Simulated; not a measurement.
Input of a run:

Contents of input.yaml:

```yaml
crystal:
  lattice:
    - [0.0, 2.9335, 2.9335]
    - [2.9335, 0.0, 2.9335]
    - [2.9335, 2.9335, 0.0]
  atoms:
    - { symbol: Yb, position: [0.0, 0.0, 0.0], spin: 1.0 }
    - { symbol: Se, position: [0.5, 0.5, 0.5] }
hamiltonian:
  xc: r2scan
  pseudopotentials: { kind: paw }
magnetization:
  spin_polarized: true
kpoints:
  mp_grid: { grid: [8, 8, 8] }
  band_path:
    path:
      - [[0.0, 0.0, 0.0], [0.5, 0.0, 0.5], [0.5, 0.25, 0.75], [0.375, 0.375, 0.75], [0.0, 0.0, 0.0], [0.5, 0.5, 0.5], [0.625, 0.25, 0.625], [0.5, 0.25, 0.75], [0.5, 0.5, 0.5], [0.375, 0.375, 0.75]]
      - [[0.625, 0.25, 0.625], [0.5, 0.0, 0.5]]
    npoints: 14
scf:
  occupations: { method: fermi_dirac, width: 0.05 }
  n_extra_bands: 6
output:
  forces: true
  stress: true
  eigenvalues: true
  fatbands: false
  write_density: true
  write_potential: true
  elf: true
  volumetric_format: npy
```

Potentials or basis: built-in PAW.

Launch:

```sh
$ dft run input.yaml --threads 2 --pin off --max-ram 5632MiB --backend cpu --events-out ev --progress --plain --runs-dir out
```

(1) What does it give for the band gap on the k mesh?

(2) Estimate the absolute moment.

Answers

(1) none (metal or under the smearing width).

(2) 0.00 μB per cell.

Caveat: the magnetic or orbital state may not be the lowest; spin-orbit coupling is left out, which moves the levels of the heavy elements; without U or exact exchange the f levels are misplaced, which can shift volumes; the starting moments weren't kept.

Timing: the r2SCAN band structure behind this (2 atoms in its input) needed 20 s on 2 threads of Intel Xeon Platinum 8375C (Ice Lake), with a peak memory of 0.6 GiB. The host was shared, so the time is rough. The program was a development build.
